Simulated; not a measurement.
**ZnSe: energies, forces and stress near the listed structure**

A set of self-consistent runs on ZnSe under moves of single atoms, random distortions, distortions that keep the symmetry, to map its energy surface near the listed cell.

Program: an electronic-structure code. Level of theory: DFT PBE, scalar-relativistic, plane waves, PAW. These are calculated values, not measurements.

## 1. The system as given

The structure is tetragonal, space group P4/nmm (No. 129). Conventional cell: a = 4.108 Å, b = 4.108 Å, c = 6.070 Å, α = 90.00°, β = 90.00°, γ = 90.00°. Zn (site symmetry -4m2) has 4 Se at 2.54 Å and 4 Zn at 2.90 Å as nearest neighbours. Se (site symmetry 4mm) is surrounded by 4 Zn at 2.54 Å.

Coordinates:

```cif
data_structure
_symmetry_space_group_name_H-M 'P4/nmm:1'
_symmetry_Int_Tables_number 129
_cell_length_a 4.1077
_cell_length_b 4.1077
_cell_length_c 6.0703
_cell_angle_alpha 90.000
_cell_angle_beta 90.000
_cell_angle_gamma 90.000
_cell_volume 102.43
loop_
_atom_site_label
_atom_site_type_symbol
_atom_site_symmetry_multiplicity
_atom_site_Wyckoff_symbol
_atom_site_fract_x
_atom_site_fract_y
_atom_site_fract_z
_atom_site_occupancy
Zn1 Zn 2 a 0.00000 0.00000 0.00000 1
Se1 Se 2 c 0.00000 0.50000 0.24628 1
```

The structure comes from the Materials Project (structure only).

## 2. Random moves and strain, cell strained

The change: strain xx, yy, zz, yz, xz, xy = -2.0, +0.0, -1.0, +0.2, +0.6, +0.7 %; atoms moved by 0.10 Å root mean square, at most 0.12 Å.

The input, input.yaml:

```yaml
crystal:
  lattice:
    - [4.0248496507, 0.0285896059, 0.0253855984]
    - [0.0285896059, 4.1067572285, 0.0070652474]
    - [0.037514763, 0.010441002, 6.008918058]
  atoms:
    - { symbol: Zn, position: [-0.0007011219, 0.012291544, 0.0131886959] }
    - { symbol: Zn, position: [0.5030698429, 0.4982983186, -0.0071066742] }
    - { symbol: Se, position: [0.0042310762, 0.5139834876, 0.2295758561] }
    - { symbol: Se, position: [0.4934002028, -0.0245733503, 0.7643421223] }
basis:
  ecutwfc: 420
kpoints:
  mp_grid: { grid: [8, 8, 6] }
hamiltonian:
  xc: pbe
scf:
  occupations: { method: gaussian, width: 0.02 }
output:
  forces: true
  stress: true
  eigenvalues: true
```

Launch:

```sh
$ dft run input.yaml --threads 1 --pin off --max-ram 1331MiB --backend cpu --events-out ev --progress --plain --runs-dir out
```

## 3. One atom moved

The input, input.yaml:

```yaml
crystal:
  lattice:
    - [4.107702, 0.0, 0.0]
    - [0.0, 4.107702, 0.0]
    - [0.0, 0.0, 6.07035]
  atoms:
    - { symbol: Zn, position: [0.002568346, 0.0102441706, 0.0019718797] }
    - { symbol: Zn, position: [0.5, 0.5, 0.0] }
    - { symbol: Se, position: [0.0, 0.5, 0.24628] }
    - { symbol: Se, position: [0.5, 0.0, 0.75372] }
basis:
  ecutwfc: 420
kpoints:
  mp_grid: { grid: [8, 8, 6] }
hamiltonian:
  xc: pbe
scf:
  occupations: { method: gaussian, width: 0.02 }
output:
  forces: true
  stress: true
  eigenvalues: true
```

## 4. A change within the space group

The input, input.yaml:

```yaml
crystal:
  lattice:
    - [4.3590522854, 0.0, 0.0]
    - [0.0, 4.3590522854, 0.0]
    - [0.0, 0.0, 6.0775737165]
  atoms:
    - { symbol: Zn, position: [0.0, 0.0, 0.0] }
    - { symbol: Zn, position: [0.5, 0.5, 0.0] }
    - { symbol: Se, position: [0.0, 0.5, 0.2323017592] }
    - { symbol: Se, position: [0.5, 0.0, 0.7676982408] }
basis:
  ecutwfc: 420
kpoints:
  mp_grid: { grid: [8, 8, 6] }
hamiltonian:
  xc: pbe
scf:
  occupations: { method: gaussian, width: 0.02 }
output:
  forces: true
  stress: true
  eigenvalues: true
  populations: true
```

## 5. A change within the space group

The input, input.yaml:

```yaml
crystal:
  lattice:
    - [4.0650229762, 0.0, 0.0]
    - [0.0, 4.0650229762, 0.0]
    - [0.0, 0.0, 6.0983343135]
  atoms:
    - { symbol: Zn, position: [0.0, 0.0, 0.0] }
    - { symbol: Zn, position: [0.5, 0.5, 0.0] }
    - { symbol: Se, position: [0.0, 0.5, 0.2812256019] }
    - { symbol: Se, position: [0.5, 0.0, 0.7187743981] }
basis:
  ecutwfc: 420
kpoints:
  mp_grid: { grid: [8, 8, 6] }
hamiltonian:
  xc: pbe
scf:
  occupations: { method: gaussian, width: 0.02 }
output:
  forces: true
  stress: true
  eigenvalues: true
```

## 6. A distortion that keeps the symmetry

The input, input.yaml:

```yaml
crystal:
  lattice:
    - [4.0866705658, 0.0, 0.0]
    - [0.0, 4.0866705658, 0.0]
    - [0.0, 0.0, 6.221380308]
  atoms:
    - { symbol: Zn, position: [0.0, 0.0, 0.0] }
    - { symbol: Zn, position: [0.5, 0.5, 0.0] }
    - { symbol: Se, position: [0.0, 0.5, 0.2392908796] }
    - { symbol: Se, position: [0.5, 0.0, 0.7607091204] }
basis:
  ecutwfc: 420
kpoints:
  mp_grid: { grid: [8, 8, 6] }
hamiltonian:
  xc: pbe
scf:
  occupations: { method: gaussian, width: 0.02 }
output:
  forces: true
  stress: true
  eigenvalues: true
  populations: true
```

## 7. A change within the space group

The input, input.yaml:

```yaml
crystal:
  lattice:
    - [4.0490850925, 0.0, 0.0]
    - [0.0, 4.0490850925, 0.0]
    - [0.0, 0.0, 6.3479471055]
  atoms:
    - { symbol: Zn, position: [0.0, 0.0, 0.0] }
    - { symbol: Zn, position: [0.5, 0.5, 0.0] }
    - { symbol: Se, position: [0.0, 0.5, 0.1880373302] }
    - { symbol: Se, position: [0.5, 0.0, 0.8119626698] }
basis:
  ecutwfc: 420
kpoints:
  mp_grid: { grid: [8, 8, 6] }
hamiltonian:
  xc: pbe
scf:
  occupations: { method: gaussian, width: 0.02 }
output:
  forces: true
  stress: true
  eigenvalues: true
```

Q: Predict the outcome of this session. Wanted: for each run, case; energy; pressure; largest force.

As calculated:

```
step                                    case  energy (meV/atom)  pressure (GPa)  largest force (eV/Å)  gap on the mesh (eV)
   2  random moves and strain, cell strained               +0.0             4.5                  1.38                  1.77
   3                          one atom moved              -43.0            -0.2                  0.20                  1.94
   4         a change within the space group               -4.1            -3.2                  0.30                  1.13
   5         a change within the space group              +52.8            -4.8                  1.72                  1.25
   6    a distortion that keeps the symmetry              -44.7             0.5                  0.06                  2.02
   7         a change within the space group             +218.9            13.4                  3.35                  1.37
```

Energies are counted from step 2, with the smearing taken to zero. 

Among the distorted cells of the listed formula and level the largest force, 3.35 eV/Å, comes in step 7, shared by 2 atoms. Among the distorted cells of the listed formula and level the gap runs from 1.13 eV to 2.02 eV.

The gaps are Kohn-Sham values of a semilocal functional, not quasiparticle or optical gaps. Such gaps usually fall short of the measured ones.

Timing: 6 timed runs behind this (PBE single point; inputs of 4 atoms) needed 23 s to 1.7 min of wall time each (median 29 s), on one thread (processor not recorded). The program was a development build.
